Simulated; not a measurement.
A plane-wave DFT run (scalar-relativistic PAW potentials unless the input names others): input and command.

```yaml
crystal:
  lattice:
    - [0.0, 3.018415, 2.9305]
    - [2.9305, 0.0, 2.9305]
    - [2.9305, 3.018415, 0.0]
  atoms:
    - { symbol: In, position: [0.0, 0.0, 0.0] }
    - { symbol: P, position: [0.75, 0.75, 0.75] }
basis:
  ecutwfc: 500
kpoints:
  mp_grid: { grid: [8, 8, 8] }
hamiltonian:
  xc: r2scan
scf:
  occupations: { method: gaussian, width: 0.05 }
  mixing: { algorithm: anderson, beta: 0.001, ndim: 1 }
  max_iter: 75
output:
  forces: true
  eigenvalues: true
  stress: true
```

```bash
dft run input.yaml --threads 1 --pin off --max-ram 2560MiB --backend cpu --events-out ev --progress --plain --runs-dir out
```

Abridged log:
```
Basis set: ecut = 500 eV, 1315 PW (Γ), exchange–correlation on 128×128×128 points (64 copies of the dense FFT grid, shifted against one another)
Bands: 13, of which v1, the nominal top of the filled ones, is band 9 counted from 1 (8 counted from 0)
Symmetry: 8 space group operations
k-points: 59 of 512 (time reversal used)
SCF iter   1: F=—  HF=-6371.726793 eV  |F-HF|=—  |Δ(HF+E_count)|=         —  Δρ=6.89e-3  dr2=1.88e-2  dr2_τ=1.00e-2  ethr=1.77e-3  ⟨swp⟩=6.1  Hψ=5212  notcnv=0
SCF iter   2: F=—  HF=-6371.737278 eV  |F-HF|=—  |Δ(HF+E_count)|=   1.05e-2  Δρ=6.58e-3  dr2=1.69e-2  dr2_τ=2.02e-4  ethr=1.04e-4  ⟨swp⟩=2.2  Hψ=1625  notcnv=0
SCF iter   3: F=—  HF=-6371.737246 eV  |F-HF|=—  |Δ(HF+E_count)|=   3.22e-5  Δρ=6.56e-3  dr2=1.68e-2  dr2_τ=1.81e-4  ethr=9.39e-5  ⟨swp⟩=1.0  Hψ=767  notcnv=0
SCF iter   4: F=—  HF=-6371.737235 eV  |F-HF|=—  |Δ(HF+E_count)|=   1.06e-5  Δρ=6.56e-3  dr2=1.68e-2  dr2_τ=1.81e-4  ethr=9.34e-5  ⟨swp⟩=1.0  Hψ=767  notcnv=0
SCF iter   5: F=—  HF=-6371.737220 eV  |F-HF|=—  |Δ(HF+E_count)|=   1.54e-5  Δρ=6.55e-3  dr2=1.67e-2  dr2_τ=1.80e-4  ethr=9.33e-5  ⟨swp⟩=1.0  Hψ=767  notcnv=0
SCF iter   6: F=—  HF=-6371.737207 eV  |F-HF|=—  |Δ(HF+E_count)|=   1.27e-5  Δρ=6.54e-3  dr2=1.67e-2  dr2_τ=1.80e-4  ethr=9.29e-5  ⟨swp⟩=1.0  Hψ=767  notcnv=0
SCF iter   7: F=—  HF=-6371.737193 eV  |F-HF|=—  |Δ(HF+E_count)|=   1.39e-5  Δρ=6.53e-3  dr2=1.66e-2  dr2_τ=1.79e-4  ethr=9.27e-5  ⟨swp⟩=1.0  Hψ=768  notcnv=0
SCF iter   8: F=—  HF=-6371.737179 eV  |F-HF|=—  |Δ(HF+E_count)|=   1.43e-5  Δρ=6.52e-3  dr2=1.66e-2  dr2_τ=1.79e-4  ethr=9.24e-5  ⟨swp⟩=1.1  Hψ=774  notcnv=0
   ...
SCF iter  29: F=-6371.727047 eV  HF=-6371.736884 eV  |F-HF|=9.84e-3  |Δ(HF+E_count)|=   1.26e-5  Δρ=6.35e-3  dr2=1.56e-2  dr2_τ=1.70e-4  ethr=8.72e-5  ⟨swp⟩=1.0  Hψ=1004  notcnv=0
SCF iter  30: F=-6371.727061 eV  HF=-6371.736871 eV  |F-HF|=9.81e-3  |Δ(HF+E_count)|=   1.29e-5  Δρ=6.34e-3  dr2=1.56e-2  dr2_τ=1.70e-4  ethr=8.69e-5  ⟨swp⟩=1.0  Hψ=1004  notcnv=0
SCF iter  31: F=-6371.727071 eV  HF=-6371.736844 eV  |F-HF|=9.77e-3  |Δ(HF+E_count)|=   2.74e-5  Δρ=6.33e-3  dr2=1.56e-2  dr2_τ=1.69e-4  ethr=5.56e-6  ⟨swp⟩=1.9  Hψ=2534  notcnv=0
Mixer restart at iter 31: flushing history
iteration 31: the SCF's residuals had fallen too slowly under its mixing. It goes on by minimising its free energy, and can end on another state than longer mixing would; under `scf.algorithm: density_mixing` no SCF does so, but by `scf.convergence.dm_fallback`
SCF iter  32: F=—  HF=-6371.735146 eV  |F-HF|=—  |Δ(HF+E_count)|=   1.70e-3  Δρ=3.07e-3  dr2=4.10e-3  dr2_τ=5.01e-5  ethr=5.56e-6  ⟨swp⟩=3.9  Hψ=8372  notcnv=0
SCF iter  33: F=—  HF=-6371.733329 eV  |F-HF|=—  |Δ(HF+E_count)|=   1.82e-3  Δρ=5.02e-4  dr2=2.85e-4  dr2_τ=3.13e-6  ethr=5.56e-6  ⟨swp⟩=3.6  Hψ=4852  notcnv=0
SCF iter  34: F=—  HF=-6371.733226 eV  |F-HF|=—  |Δ(HF+E_count)|=   1.03e-4  Δρ=4.80e-5  dr2=9.96e-7  dr2_τ=3.32e-8  ethr=1.58e-6  ⟨swp⟩=3.7  Hψ=3488  notcnv=0
SCF iter  35: F=-6371.733226 eV  HF=-6371.733226 eV  |F-HF|=3.45e-9  |Δ(HF+E_count)|=   3.82e-7  Δρ=3.21e-6  dr2=5.69e-9  dr2_τ=1.26e-10  ethr=5.56e-10  ⟨swp⟩=3.5  Hψ=3196  notcnv=0
SCF iter  36: F=-6371.733226 eV  HF=-6371.733226 eV  |F-HF|=3.46e-9  |Δ(HF+E_count)|=    0.00e0  Δρ=3.22e-6  dr2=5.70e-9  dr2_τ=1.26e-10  ethr=3.16e-11  ⟨swp⟩=2.1  Hψ=3054  notcnv=0
SCF 1 converged in 36 iterations: F = -6371.733226 eV  dr2 = 5.70e-9
SCF converged after 36 iterations
Free energy (F): -6371.733226 eV
Harris-Foulkes:  -6371.733226 eV  (|F-HF|=3.46e-9)
Internal energy: -6371.733226 eV  (E = F + TS)
E sigma→0 (E₀):  -6371.733226 eV
Fermi energy:    6.966507 eV
--- Forces (eV/Å), atoms counted from 1 ---
  atom   1  In     0.00000000     0.00000000     0.00000000
  atom   2  P      0.00000000     0.00000000     0.00000000
--- Stress (GPa, compression-positive) ---
        0.029055       0.000000       0.000000
        0.000000      -1.373040       0.000000
        0.000000       0.000000       0.029055
  P = ⅓ Tr σ = -0.4383 GPa (-4.383 kbar)
```

One setting here is unusual or wrong in general: mixing far too weak (scf.mixing: not typed → {"algorithm": "anderson", "beta": 0.001, "ndim": 1}). For this cell it did little harm to the result: the run converged in 36 SCF iterations (reference: 6) with an energy at zero smearing within 0.01 meV/atom of the reference's, pressure -0.44 GPa, largest force 0.000 eV/Å, gap on the mesh 0.94 eV. A reference run from the same start on usual settings converged with pressure -0.44 GPa, largest force 0.000 eV/Å, gap on the mesh 0.94 eV.

Time: 38 s on 1 thread of Intel(R) Xeon(R) Processor @ 2.70GHz (shared host), peak memory 0.54 GiB.